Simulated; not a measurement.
## Structure relaxation of SbPdSe

Theory: DFT PBE, scalar-relativistic, plane waves, PAW. Cutoff 420 eV, Γ-centred k mesh, Gaussian smearing, no spin polarisation in the final step.

The start is a database structure of SbPdSe, space group P2_13 (No. 198).

```yaml
crystal:
  lattice:
    - [6.31810, 0.00000, 0.00000]
    - [0.00000, 6.31810, 0.00000]
    - [0.00000, 0.00000, 6.31810]
  atoms:
    - { symbol: Sb, position: [0.12677, 0.12677, 0.12677] }
    - { symbol: Sb, position: [0.37323, 0.87323, 0.62677] }
    - { symbol: Sb, position: [0.62677, 0.37323, 0.87323] }
    - { symbol: Sb, position: [0.87323, 0.62677, 0.37323] }
    - { symbol: Pd, position: [0.25390, 0.74610, 0.24610] }
    - { symbol: Pd, position: [0.24610, 0.25390, 0.74610] }
    - { symbol: Pd, position: [0.75390, 0.75390, 0.75390] }
    - { symbol: Pd, position: [0.74610, 0.24610, 0.25390] }
    - { symbol: Se, position: [0.63232, 0.86768, 0.13232] }
    - { symbol: Se, position: [0.86768, 0.13232, 0.63232] }
    - { symbol: Se, position: [0.13232, 0.63232, 0.86768] }
    - { symbol: Se, position: [0.36768, 0.36768, 0.36768] }
```

Steps on the 4×4×4 mesh (12 atoms). 4 of 4 steps are shown, and the free energy counts from the last. Trial steps that were taken back and renewals of the plane-wave basis can be among the rows.

```
step  ΔF (meV/atom) V (Å³/atom) P (GPa) largest force component (eV/Å)
   1           15.6        21.02     5.00                           0.091
   2           14.7        23.12    -3.85                           0.138
   3            0.3        22.16    -0.38                           0.031
   4            0.0        22.16    -0.39                           0.031
```

A final relaxation ran on a 6×6×6 mesh. The relaxed crystal, P2_13 (No. 198):

Space group P2_13 (No. 198). a = 6.423 Å, b = 6.423 Å, c = 6.423 Å, α = 90.00°, β = 90.00°, γ = 90.00°
```tsv
atom	site	symmetry	x	y	z
Sb	4a	.3.	0.1264	0.1264	0.1264
Pd	4a	.3.	0.2538	0.7462	0.2462
Se	4a	.3.	0.6324	0.8676	0.1324
```

- Volume per atom: 22.08 Å³
- Density: 7.70 g/cm³
- Energy over the elements: -0.41 eV/atom
- Gap on the 6×6×6 mesh: 0 eV (a metal)

Energies over the elements count from the elements' standard structures at the same level, with no empirical corrections.

The final run used a 6×6×6 mesh on its 12-atom cell and 0.10 eV smearing. The k mesh leaves about 4 meV/atom of noise in metals. Spin–orbit coupling is left out.

A structure relaxed within its symmetry needn't be a true minimum.

Cost: 3 runs of about 12 core-minutes in all, on Arm Neoverse V2 (shared hosts).